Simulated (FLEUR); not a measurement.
# Ag (Fm-3m) in FLEUR: notebook

One crystal, Ag, is run at these levels: LDA; tasks: equation of state.

Program: FLEUR MaX-R8.1 (later development tree). These are calculated values, not measurements. Logs are shortened: lines on timing, memory, paths and dates and some standing lists are left out, and cuts for length are marked.

## 1. The crystal as given

The structure is cubic, space group Fm-3m (No. 225). Conventional cell: a = 4.085 Å, b = 4.085 Å, c = 4.085 Å, α = 90.00°, β = 90.00°, γ = 90.00°. Ag (site symmetry m-3m) has 12 Ag at 2.89 Å as nearest neighbours.

## 2. Equation of state, LDA, 16.03 Å³/atom (volume scaled by 0.94)

inp.xml

```xml
<?xml version="1.0" encoding="UTF-8" standalone="no"?>
<fleurInput fleurInputVersion="0.39">
   <comment>
      Ag                                                                                                  
   </comment>
   <calculationSetup>
      <cutoffs Kmax="4.1" Gmax="12.7" GmaxXC="12.7" numbands="0"/>
      <scfLoop itmax="60" minDistance="0.00001" maxIterBroyd="15" imix="Anderson" alpha="0.05" precondParam="0.0" spinf="2.0" sdNocoIR="T"/>
      <coreElectrons ctail="T" frcor="F" kcrel="0" coretail_lmax="0"/>
      <xcFunctional name="vwn" relativisticCorrections="F"/>
      <magnetism jspins="1"/>
      <soc l_soc="F" theta="0.0" phi="0.0" spav="F"/>
      <expertModes spex="0" secvar="F"/>
      <geometryOptimization l_f="F" forcealpha="1.0" forcemix="BFGS" epsdisp="0.00001" epsforce="0.00001"/>
      <ldaU l_linMix="F" mixParam="0.05" spinf="1.0"/>
   </calculationSetup>
   <cell>
      <bzIntegration valenceElectrons="19.0" mode="hist" fermiSmearingEnergy="0.00183747">
         <kPointListSelection listName="default-1"/>
         <!-- k-points included here -->
         <xi:include xmlns:xi="http://www.w3.org/2001/XInclude" href="kpts.xml"> </xi:include>
      </bzIntegration>
      <!-- symmetry operations included here -->
      <xi:include xmlns:xi="http://www.w3.org/2001/XInclude" href="sym.xml"> </xi:include>
      <bulkLattice scale="0.9795861087">
         <bravaisMatrix>
            <row-1>    0.0000000000000000     3.8602380410266495     3.8602380410266495</row-1>
            <row-2>    3.8602380410266495     0.0000000000000000     3.8602380410266495</row-2>
            <row-3>    3.8602380410266495     3.8602380410266495     0.0000000000000000</row-3>
         </bravaisMatrix>
      </bulkLattice>
   </cell>
   <atomSpecies>
      <species name="Silver (Ag)" element="Ag" atomicNumber="47">
         <mtSphere radius="2.48" gridPoints="837" logIncrement="0.015"/>
         <atomicCutoffs lmax="10" lnonsphr="10"/>
         <electronConfig flipSpins="F">
            <coreConfig>(1s1/2) (2s1/2) (2p1/2) (2p3/2) (3s1/2) (3p1/2) (3p3/2) (3d3/2) (3d5/2)</coreConfig>
            <valenceConfig>(4s1/2) (4p1/2) (4p3/2) (5s1/2) (4d3/2) (4d5/2)</valenceConfig>
            <stateOccupation state="(5s1/2)" spinUp="0.500000" spinDown="0.500000"/>
         </electronConfig>
         <energyParameters s="5" p="5" d="4" f="4"/>
         <lo type="SCLO" l="0" n="4" eDeriv="0"/>
         <lo type="SCLO" l="1" n="4" eDeriv="0"/>
         <lo type="SCLO" l="1" n="4" eDeriv="1"/>
         <lo type="SCLO" l="2" n="4" eDeriv="2"/>
         <lo type="SCLO" l="3" n="4" eDeriv="2"/>
      </species>
   </atomSpecies>
   <atomGroups>
      <atomGroup species="Silver (Ag)">
         <relPos label="                   1">.0000000000 .0000000000 .0000000000</relPos>
         <force calculate="T" relaxXYZ="TTT"/>
      </atomGroup>
   </atomGroups>
   <output dos="F" band="F" slice="F">
      <checks vchk="F" cdinf="F"/>
      <bandDOS minEnergy="-.5*Htr" maxEnergy="0.5*Htr" sigma="0.015" storeEVData="T"/>
      <vacuumDOS vacdos="F" integ="F" star="F" nstars="0" locx1="0.0" locy1="0.0" locx2="0.0" locy2="0.0" nstm="0" tworkf="0.0"/>
      <unfoldingBand unfoldBand="F" supercellX="1" supercellY="1" supercellZ="1"/>
      <plotting iplot="0" polar="F">
         <plot TwoD="T" vec1="  1.0  0.0  0.0" vec2="  0.0  1.0  0.0" vec3="  0.0  0.0  1.0" zero="  0.0  0.0  0.0" file="plot"/>
      </plotting>
      <chargeDensitySlicing numkpt="0" minEigenval="0.0" maxEigenval="0.0" nnne="0" pallst="F"/>
      <specialOutput eonly="F"/>
      <moessbauerParams electricFieldGradient="T" isomerShift="T" coreHyperfine="T" valenceHyperfine="T"/>
      <magneticCircularDichroism mcd="F" energyLo="-10.0" energyUp="0.0"/>
   </output>
  <!-- We include the file relax.xml here to enable relaxations (see documentation) -->
  <xi:include xmlns:xi="http://www.w3.org/2001/XInclude" href="relax.xml"> <xi:fallback/> </xi:include>
</fleurInput>
```

Potentials or basis: all-electron, FLAPW.

Started as:

```sh
$ inpgen -f crystal.txt -profile fastHighL
$ # inp.xml edited to the form shown
$ fleur_MPI
```

What it wrote:

```text
Welcome to FLEUR        (www.flapw.de)
      MaX-Release 8.1          (www.max-centre.eu)

 ========== k-point set info ==========
 Selected k-point list: default-1
 k-point list type: mesh
 11 x 11 x 11
 Number of k points: 56

 ------------Calculation Setup---------------------------
 Number of MPI-tasks      :            1
 Number of PE/node        :            1
 Number of OMP-threads    :            1
 Most efficient MPI parallelization for:
           1           2           4           7           8          14          28          56
 Additional eigenvalue parallelization possible
 Number of basis functions:          172
 Approximate size of matrices (H+S) per k-point:         0.000 GB
 --------------------------------------------------------
 Iteration:     1   Distance:      12.85427796 me/bohr^3
 Iteration:     2   Distance:      10.94679461 me/bohr^3
 Iteration:     3   Distance:       4.05477291 me/bohr^3
 Iteration:     4   Distance:       2.79763533 me/bohr^3
 Iteration:     5   Distance:       1.35988971 me/bohr^3
 Iteration:     6   Distance:       0.12335743 me/bohr^3
 Iteration:     7   Distance:       0.16482462 me/bohr^3
 Iteration:     8   Distance:       0.00247355 me/bohr^3
 Iteration:     9   Distance:       0.00657087 me/bohr^3
 Iteration:    10   Distance:       0.00042762 me/bohr^3
 Iteration:    11   Distance:       0.00010367 me/bohr^3
 Iteration:    12   Distance:       0.00001331 me/bohr^3
 Iteration:    13   Distance:       0.00000009 me/bohr^3

 ********************************************************************
 Run finished successfully
 Stop message:
   all done
 ********************************************************************
```

out.xml (last iteration):

```text
<iteration numberForCurrentRun="   13" overallNumber="   13">
         <energyParameters units="Htr">
            <atomicEP atomType="1" spin="1" branch="5s" branchLowest="-3.01" branchHighest="1.60" value="0.2337094983"/>
            <atomicEP atomType="1" spin="1" branch="5p" branchLowest="-1.66" branchHighest="2.27" value="0.3796703788"/>
            <atomicEP atomType="1" spin="1" branch="4d" branchLowest="-12.71" branchHighest="0.34" value="0.1981722413"/>
            <atomicEP atomType="1" spin="1" branch="4f" branchLowest="-9.99" branchHighest="2.35" value="0.6852642514"/>
            <loAtomicEP atomType="1" spin="1" branch="4s" branchLowest="-24.60" branchHighest="-3.01" value="-3.0169503203"/>
            <loAtomicEP atomType="1" spin="1" branch="4p" branchLowest="-19.99" branchHighest="-1.66" value="-1.6825958470"/>
            <loAtomicEP atomType="1" spin="1" branch="4p" branchLowest="-19.99" branchHighest="-1.66" value="-1.6825958470"/>
            <loAtomicEP atomType="1" spin="1" branch="4d" branchLowest="-12.71" branchHighest="0.34" value="0.1915548468"/>
            <loAtomicEP atomType="1" spin="1" branch="4f" branchLowest="-9.99" branchHighest="2.35" value="0.6852661752"/>
         </energyParameters>
         <eigenvalues>
            <eigenvaluesAt spin="1" ikpt="1" k_x="0.00000000" k_y="0.00000000" k_z="0.00000000">
                      -3.0178193739       -1.6739686860       -1.6739686860       -1.6739686860        0.0531078319
                       0.1757315035        0.1757315035        0.1757315035        0.2191000367        0.2191000367
                       0.9469499038        1.0886516081        1.0886516081        1.0886516081        1.2878017339
            </eigenvaluesAt>
            <eigenvaluesAt spin="1" ikpt="2" k_x="0.00000000" k_y="0.00000000" k_z="0.09090909">
                      -3.0177499788       -1.6745912990       -1.6740609281       -1.6740609281        0.0630177376
                       0.1733648822        0.1785563600        0.1785563600        0.2180626848        0.2180626848
                       0.9491910648        1.0250622346        1.0949421429        1.0949421429        1.2687965828
            </eigenvaluesAt>
            <eigenvaluesAt spin="1" ikpt="3" k_x="0.00000000" k_y="0.00000000" k_z="0.18181818">
                      -3.0175647808       -1.6762606950       -1.6743104500       -1.6743104500        0.0889273373
                       0.1712802669        0.1836314648        0.1836314648        0.2183480890        0.2183480890
                       0.8799948982        0.9830733474        1.1067725253        1.1067725253        1.2163790104
            </eigenvaluesAt>
            <eigenvaluesAt spin="1" ikpt="4" k_x="0.00000000" k_y="0.00000000" k_z="0.27272727">
                      -3.0173213076       -1.6784390230       -1.6746366683       -1.6746366683        0.1110396547
                       0.1833254095        0.1833254095        0.1915859626        0.2270896409        0.2270896409
                       0.7516032390        0.9676505425        1.0991154534        1.0991154534        1.2225687989
            </eigenvaluesAt>
         </eigenvalues>
         <bandgap value="0.2017201131" units="eV"/>
         <sumValenceSingleParticleEnergies value="-13.9635079476" units="Htr"/>
         <FermiEnergy value="0.3655521958" units="Htr"/>
         <valenceDensity>
            <mtCharges spin="1">
               <mtCharge atomType="1" total="17.7706433" s="2.4056267" p="6.2943175" d="9.0379008" f="0.0249634"/>
            </mtCharges>
            <spinDependentCharge spin="1" total="19.0000000" interstitial="1.2293567" mtSpheres="17.7706433"/>
            <totalCharge value="19.0000000000"/>
         </valenceDensity>
         <coreStates atomType="     1" atomicNumber=" 47" spin="1" kinEnergy="   5358.4837595531" eigValSum="  -3161.2318304721" lostElectrons=" 0.000000">
            <state n="1" l="0" j="0.5" energy="-928.7127407139" weight="1.0000000000"/>
            <state n="2" l="0" j="0.5" energy="-136.3429416921" weight="1.0000000000"/>
            <state n="2" l="1" j="0.5" energy="-126.7463975393" weight="1.0000000000"/>
            <state n="2" l="1" j="1.5" energy="-120.3129140631" weight="2.0000000000"/>
            <state n="3" l="0" j="0.5" energy="-24.5957662380" weight="1.0000000000"/>
            <state n="3" l="1" j="0.5" energy="-20.7738369853" weight="1.0000000000"/>
            <state n="3" l="1" j="1.5" energy="-19.6382237251" weight="2.0000000000"/>
            <state n="3" l="2" j="1.5" energy="-12.8457715566" weight="2.0000000000"/>
            <state n="3" l="2" j="2.5" energy="-12.6168044593" weight="3.0000000000"/>
         </coreStates>
         <allElectronCharges>
            <spinDependentCharge spin="1" total="47.0000000" interstitial="1.2293567" mtSpheres="45.7706433"/>
            <totalCharge value="46.9999999995"/>
         </allElectronCharges>
         <moessbauerParams unitsHFF="kG" unitsIS="e/bohr^3" unitsEFG="Htr/bohr^2">
            <coreIsomerShift atomType="1" isTotal="146839.51205">
               <shell n="1" l="0" isomerShift="128929.95617"/>
               <shell n="2" l="0" isomerShift="14754.28113"/>
               <shell n="2" l="1" isomerShift="308.73992"/>
               <shell n="3" l="0" isomerShift="2784.03258"/>
               <shell n="3" l="1" isomerShift="62.50224"/>
               <shell n="3" l="2" isomerShift="0.00001"/>
            </coreIsomerShift>
            <isomerShift atomType="1" nucleusRadius="0.0001124" averageDensity="147394.71861"/>
            <electricFieldGradient atomType="1" VXX="0.00000" VYY="0.00000" VZZ="0.00000" asymParam="0.00000">
            </electricFieldGradient>
         </moessbauerParams>
         <totalEnergy                                    value="    -5312.4640230924" units="Htr">
            <sumOfEigenvalues                            value="    -3175.1953384197">
               <coreElectrons value="-3161.2318304721"/>
               <valenceElectrons value="-13.9635079476"/>
            </sumOfEigenvalues>
            <densityCoulombPotentialIntegral value="-8540.9575906589"/>
            <densityEffectivePotentialIntegral value="-8732.6762202187"/>
            <chargeDenXCDenIntegral value="-144.5981365660"/>
            <FockExchangeEnergyValence value="0.0000000000"/>
            <FockExchangeEnergyCore value="0.0000000000"/>
            <atomTypeDependentContributions atomType="1">
               <electronNucleiInteractionDifferentMTs value="6434.5416344799"/>
               <MadelungTerm value="-20.3263385160"/>
            </atomTypeDependentContributions>
            <tkbTimesEntropy value="0.0000718996"/>
            <freeEnergy value="-5312.4640949920"/>
            <extrapolationTo0K value="-5312.4640590422"/>
         </totalEnergy>
         <densityConvergence units="me/bohr^3">
            <chargeDensity spin="1" distance="0.0000000875"/>
         </densityConvergence>
      </iteration>
```

Run time: 6.5 s. Hardware: 1 thread of Intel Xeon 6975P-C (Granite Rapids), shared host; peak memory 0.05 GiB.

What came out:

```yaml
Free_energy: -144559.5124 eV
Band_gap_on_the_k_mesh: none (metal or under the smearing width)
Valence_electrons_inside_the_program's_atomic_spheres: Ag 17.77 (radii Ag 2.48 bohr)
```

## 3. Equation of state, LDA, 16.37 Å³/atom (volume scaled by 0.96)

Changes to inp.xml since step 2:

```diff
@@ -24,3 +24,3 @@
       <xi:include xmlns:xi="http://www.w3.org/2001/XInclude" href="sym.xml"> </xi:include>
-      <bulkLattice scale="0.9795861087">
+      <bulkLattice scale="0.9864848297">
          <bravaisMatrix>
```

Potentials or basis: all-electron, FLAPW.

Started as:

```sh
$ inpgen -f crystal.txt -profile fastHighL
$ # inp.xml edited to the form shown
$ fleur_MPI
```

Run time: 6.6 s. Hardware: 1 thread of Intel Xeon 6975P-C (Granite Rapids), shared host; peak memory 0.05 GiB.

Results (log left out):

```
Free energy                                           : -144559.5083 eV
Band gap on the k mesh                                : none (metal or under the smearing width)
Valence electrons inside the program's atomic spheres : Ag 17.75 (radii Ag 2.48 bohr)
```

## 4. Equation of state, LDA, 17.05 Å³/atom

Changes to inp.xml since step 3:

```diff
@@ -24,3 +24,3 @@
       <xi:include xmlns:xi="http://www.w3.org/2001/XInclude" href="sym.xml"> </xi:include>
-      <bulkLattice scale="0.9864848297">
+      <bulkLattice scale="1.0000000000">
          <bravaisMatrix>
```

Started as:

```sh
$ inpgen -f crystal.txt -profile fastHighL
$ # inp.xml edited to the form shown
$ fleur_MPI
```

Run time: 7.3 s. Hardware: 1 thread of Intel Xeon 6975P-C (Granite Rapids), shared host; peak memory 0.05 GiB.

Results (log left out):

* Free energy: -144559.4845 eV
* Band gap on the k mesh: none (metal or under the smearing width)
* Valence electrons inside the program's atomic spheres: Ag 17.70 (radii Ag 2.48 bohr)

## 5. Equation of state, LDA, 17.73 Å³/atom (volume scaled by 1.04)

Changes to inp.xml since step 4:

```diff
@@ -24,3 +24,3 @@
       <xi:include xmlns:xi="http://www.w3.org/2001/XInclude" href="sym.xml"> </xi:include>
-      <bulkLattice scale="1.0000000000">
+      <bulkLattice scale="1.0131594038">
          <bravaisMatrix>
```

Started as:

```sh
$ inpgen -f crystal.txt -profile fastHighL
$ # inp.xml edited to the form shown
$ fleur_MPI
```

Wall time 7.4 s (1 thread of Intel Xeon 6975P-C (Granite Rapids), shared host); peak memory 0.05 GiB.

Results (log left out):

```yaml
Free_energy: -144559.4446 eV
Band_gap_on_the_k_mesh: none (metal or under the smearing width)
Valence_electrons_inside_the_program's_atomic_spheres: Ag 17.67 (radii Ag 2.48 bohr)
```

## 6. Equation of state, LDA, 18.07 Å³/atom (volume scaled by 1.06)

Changes to inp.xml since step 5:

```diff
@@ -24,3 +24,3 @@
       <xi:include xmlns:xi="http://www.w3.org/2001/XInclude" href="sym.xml"> </xi:include>
-      <bulkLattice scale="1.0131594038">
+      <bulkLattice scale="1.0196128224">
          <bravaisMatrix>
```

Potentials or basis: all-electron, FLAPW.

Started as:

```sh
$ inpgen -f crystal.txt -profile fastHighL
$ # inp.xml edited to the form shown
$ fleur_MPI
```

Wall time 8.1 s (1 thread of Intel Xeon 6975P-C (Granite Rapids), shared host); peak memory 0.05 GiB.

Results (log left out):

| Quantity | Value |
| --- | --- |
| Free energy | -144559.4200 eV |
| Band gap on the k mesh | none (metal or under the smearing width) |
| Valence electrons inside the program's atomic spheres | Ag 17.65 (radii Ag 2.48 bohr) |

## 7. Equation of state, LDA

No new run: the results of the series are fitted here.

Results:

```yaml
Equilibrium_volume: "15.97 Å³/atom (rough: see the caveat)"
Bulk_modulus: 144 GPa (rough)
```

Energy against volume, from the lowest point:
| volume (Å³/atom) | energy (meV/atom) |
| --- | --- |
| 16.025 | 0.00 |
| 16.366 | 4.07 |
| 17.048 | 27.89 |
| 17.730 | 67.80 |
| 18.071 | 92.37 |

Caveat: the minimum lies near or beyond the end of the volumes run.
